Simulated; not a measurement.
Take a crystal in which K has been replaced by Na on all its sites, with the cell rescaled by a rough guess (in some cases also distorted within its space group) and nothing relaxed:

```xyz
4
Lattice="1.6146 0.9322 5.7867 -1.6146 0.9322 5.7867 0.0000 -1.8643 5.7867" Properties=species:S:1:pos:R:3 pbc="T T T"
Na    0.0000    0.0000    0.0000
Y     0.0000    0.0000    8.6800
O     0.0000    0.0000    3.9707
O     0.0000    0.0000   13.3893
```

The calculation used an electronic-structure code, DFT PBE, scalar-relativistic, plane waves, PAW.

Settings: cutoff 420 eV, Γ-centred mesh 9×9×9 on the computed 4-atom cell, Gaussian smearing of 0.02 eV; no spin polarisation.

Will this cell want to expand or contract, and how hard?

The pressure is 23.8 GPa (positive in compression), so the cell would expand.

Is it a metal on this mesh?

No: the gap is 4.03 eV, the least direct gap 4.03 eV.

What is its energy against the elements in their standard states?

-2.584 eV/atom at this unrelaxed geometry, with the elements in the same functional.

An odd mesh misses points on the zone edge, so a gap read on it can be too wide.

Run times: 4 timed runs behind this took 2.2 to 39 s of wall time each, on one thread (processor not recorded). For example: PBE single point, 7.9 s. The program was a development build.
